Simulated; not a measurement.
# InP under changes of volume

One of the cells (25.728 Å³/atom); the others are scaled copies at fixed shape and fractional positions:

```
CELL_PARAMETERS angstrom
4.16811 0.00000 0.00000
-2.08406 3.60969 0.00000
0.00000 0.00000 6.83999
ATOMIC_POSITIONS crystal
In 0.33333 0.66667 0.00020
In 0.66667 0.33333 0.50020
P 0.33333 0.66667 0.37480
P 0.66667 0.33333 0.87480
```

Measurements of this composition are mostly on another form, of space group No. 216.

| Item | Value |
| --- | --- |
| Program | unnamed code |
| Functional | LDA |
| Potentials or basis | built-in PAW |
| Cutoff | 420 eV (not typed: the program's choice for these potentials) |
| k mesh | 7 × 7 × 4 |
| Occupations | fermi-dirac, width 0.05 eV |
| Spin | spin-orbit coupling, no magnetisation |

```tsv
volume (Å³/atom)	energy over the lowest point (meV/atom)	pressure (GPa)	gap on the mesh (eV)	largest force (eV/Å)
24.184	2.33	1.5	0.74	0.010
24.699	0.00	0.0	0.62	0.005
25.213	2.44	-1.4	0.51	0.000
25.728	9.12	-2.7	0.39	0.005
26.242	19.56	-3.8	0.28	0.009
26.757	33.34	-4.8	0.18	0.013
27.272	?	?	?	?
```

Task: What does the run at 27.272 Å³/atom give?

Result: Energy over the lowest point 50.05 meV/atom; pressure -5.6 GPa; gap on the mesh 0.08 eV; largest force 0.015 eV/Å.

Worked out: A Birch-Murnaghan fit of order 3 (a polynomial in V^(-2/3)) to the other rows has its minimum at 24.68 Å³/atom with B0 = V·E''(V) = 72 GPa and B' = 4.7 at fixed shape and positions, which overstates the stiffness. It gives 50.09 meV/atom at 27.272 Å³/atom, against the run's 50.05, and -dE/dV = -5.6 GPa, against -5.6.

Energies are extrapolated to zero smearing.

Caveats: odd divisions of the mesh miss points on the zone boundary, where band edges often lie, so the gap on the mesh can be too wide; the PAW data sets come from PBE, with cores solved anew for the run's functional, which leaves a small shift of forces and pressure.

Timing: 7 timed runs behind this (LDA single point with spin-orbit coupling; inputs of 4 atoms) took 14 to 23 s of wall time each (median 16 s), on 2 threads of Arm Neoverse V1. Launch command: `dft run input.yaml --threads 2 --pin off --max-ram 5120MiB --backend cpu --events-out ev --progress --plain --runs-dir out`. The hosts were shared with other jobs. The program was a development build.
